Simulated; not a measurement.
FeSi2, before and after

The guess for FeSi2 was made by a generator: random cell by space group and Wyckoff sites (P6/mmm, No. 191). The dimensions are guesses.

start.cif

```cif
data_structure
_symmetry_space_group_name_H-M 'P6/mmm'
_symmetry_Int_Tables_number 191
_cell_length_a 3.7911
_cell_length_b 3.7911
_cell_length_c 3.3285
_cell_angle_alpha 90.000
_cell_angle_beta 90.000
_cell_angle_gamma 120.000
_cell_volume 41.43
loop_
_atom_site_label
_atom_site_type_symbol
_atom_site_symmetry_multiplicity
_atom_site_Wyckoff_symbol
_atom_site_fract_x
_atom_site_fract_y
_atom_site_fract_z
_atom_site_occupancy
Fe1 Fe 1 a 0.00000 0.00000 0.00000 1
Si1 Si 2 c 0.33333 0.66667 0.00000 1
```

Computed with DFT PBE, scalar-relativistic, plane waves, PAW. Cutoff 420 eV, Gaussian smearing, Γ-centred meshes. Cell and atoms relax first on a coarse mesh and then on a finer one. In between, the cell is made exact in the group found at 0.06 Å. In metals the finer mesh still leaves noise of several meV/atom or more. The steps can't lower the symmetry of their start. Collinear spin, starting moments Fe 4.0 μB; they died out on the coarse mesh, so the last step has no spin.

end.cif

```cif
data_structure
_symmetry_space_group_name_H-M 'P6/mmm'
_symmetry_Int_Tables_number 191
_cell_length_a 4.0883
_cell_length_b 4.0883
_cell_length_c 2.8305
_cell_angle_alpha 90.000
_cell_angle_beta 90.000
_cell_angle_gamma 120.000
_cell_volume 40.97
loop_
_atom_site_label
_atom_site_type_symbol
_atom_site_symmetry_multiplicity
_atom_site_Wyckoff_symbol
_atom_site_fract_x
_atom_site_fract_y
_atom_site_fract_z
_atom_site_occupancy
Fe1 Fe 1 a 0.00000 0.00000 0.00000 1
Si1 Si 2 c 0.33333 0.66667 0.00000 1
```

The symmetry stays P6/mmm (No. 191). The volume per atom shrinks by 1.1 %, from 13.8 to 13.7 Å³. The shortest distance goes from 2.19 Å (Fe–Si and Si–Si) to 2.36 Å (Fe–Si and Si–Si). The ratio c/a of the conventional cell changes by a factor of 0.79. The energy falls by about 0.33 eV/atom (the start's value is from the coarse mesh).

For FeSi2, the volume per atom is 13.66 Å³. The density is 4.54 g/cm³, the formation energy is +0.26 eV/atom and the gap on the 12×12×16 mesh of the 3-atom cell is 0 eV (a metal).

Formation energies are uncorrected and refer to the elements' standard structures at the same level. The separate elements lie lower, so it is unstable against them.

The last run used Gaussian smearing of 0.10 eV. Trial moments died out on the coarse mesh, so the last step has no spin; another magnetic start might hold. Symmetry constrained the relaxation, so the result can be a saddle point. In all, the 3 runs took 88 s on 1 thread of Intel(R) Xeon(R) Platinum 8259CL CPU @ 2.50GHz (Skylake/Cascade Lake), with other jobs on the host. Another cell of FeSi2 relaxed alike but with spin, in P4/mmm (a cell as deposited in COD), lies 0.64 eV/atom lower, so this cell isn't the stable form at this level.
